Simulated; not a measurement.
## Sensitivity of the gradients in ZnO with arsenic replacing O to the input

Cell: a supercell of ZnO (wurtzite type, P6_3mc) built from a COD entry, with the ions relaxed around the defect (PBE).

Space group P3m1 (No. 156); a = 6.4986, c = 10.4114 Å, γ = 120.00°.

```csv
site,Wyckoff,site symmetry,x,y,z
Zn1,3d,.m.,0.8180,0.1820,0.2690
Zn2,3d,.m.,0.8296,0.1704,0.7394
Zn7,1b,3m.,0.3333,0.6667,0.2422
Zn8,1b,3m.,0.3333,0.6667,0.7640
Zn9,1a,3m.,0.0000,0.0000,0.9516
Zn10,1a,3m.,0.0000,0.0000,0.4988
Zn11,3d,.m.,0.9922,0.4961,0.0000
Zn12,3d,.m.,0.0134,0.5067,0.5054
As,1a,3m.,0.0000,0.0000,0.1721
O18,1a,3m.,0.0000,0.0000,0.6910
O19,3d,.m.,0.9958,0.4979,0.1918
O20,3d,.m.,0.0112,0.5056,0.6916
O25,3d,.m.,0.8294,0.1706,0.4551
O26,3d,.m.,0.8263,0.1737,0.9272
O31,1b,3m.,0.3333,0.6667,0.4331
O32,1b,3m.,0.3333,0.6667,0.9524
```

One atom of each set is listed.

Reference run. All values are calculated (DFT, PBE, plane waves and PAW, scalar-relativistic, collinear spin, 420 eV cutoff, Γ-centred 3×3×2 k-points, Fermi–Dirac smearing 0.01 eV), not measured. Start moments as typed (μB): 1 on each As, none on the rest.

**Question.** The input is changed as follows: `kpoints.mp_grid.shift`: not typed → [0.5, 0.5, 0.5]. What happens to V_zz (10²¹ V/m²) and η?

**Answer.** 

| site | V_zz reference | η reference | V_zz changed | η changed |
| --- | --- | --- | --- | --- |
| Zn1 | 4.21 | 0.63 | 3.62 | 0.61 |
| Zn3 | 4.21 | 0.63 | 4.11 | 0.55 |
| Zn7 | 1.68 | 0.00 | 1.85 | 0.13 |
| Zn9 | 3.26 | 0.00 | 3.23 | 0.03 |
| Zn11 | 1.83 | 0.69 | 1.75 | 0.75 |
| As | -16.66 | 0.00 | -13.79 | 0.56 |
| O19 | 1.87 | 0.57 | 2.50 | 0.33 |
| O23 | 1.87 | 0.57 | -1.77 | 0.71 |
| O25 | -1.69 | 0.21 | -1.78 | 0.16 |
| O26 | -2.93 | 0.89 | -2.98 | 0.87 |
| O28 | -2.93 | 0.89 | -2.91 | 0.89 |
| O32 | -0.14 | 0.00 | -0.12 | 0.53 |

The largest change of V_zz along a kept axis is on As, from -16.66 to -13.79. In per cent, |V_zz| changes by -14 to -1 on Zn, -17 on As, 0 to +2 on O (all sites that start above 2). Where |V_zz| stays above 0.1 and the axes keep their order, η moves most on As, from 0.00 to 0.56. On O19 V_xx and V_yy change places (or their axes turn by over 50°), so the two values of η hide a larger change. On O23 the largest principal value lies along another axis in the second run, so the two V_zz can't be compared directly. The table leaves out 11 of the 23 sites, with |V_zz| up to 1.84; their tensors move by 0.08 at most along any direction. The statements above cover all sites. That the mesh alone moves the values this far shows that they aren't yet converged in k-points. The absolute magnetisation of the cell goes from 0.7 to 0.6 μB. Symmetry makes η zero on Zn7, Zn9, As, O32; the changed mesh lacks the crystal's symmetry, and the η that it gives there is an artefact. New warnings: symmetry narrowed by mesh.

On the reference run: The defect repeats with the cell of 32 atoms, so it feels its images: sites between two images don't show the values beside a lone defect, and zeros or small values of η there can come from the images' arrangement. O and Zn carry a gradient in the pure host already, so the values there aren't the defect's effect alone. The centre was started off its lattice site, so that it could distort. The defect cell has no gap above 0.1 eV on its mesh, so the values can hang on the smearing and the k-mesh. The cell keeps the host's lattice, where the PBE pressure is 11 GPa. The run lost most of its start moments on As; a state with other moments may lie lower.

Time and hardware: of two timed runs behind this (inputs of 32 atoms), the shorter took 83 s of wall time and the longer 4.3 min, on 4 threads of Arm Neoverse V1. Launch command: `dft run input.yaml --threads 4 --pin off --max-ram 8192MiB --backend cpu --events-out ev --progress --plain --runs-dir out`. The machines were shared with other jobs. The program was a development build.
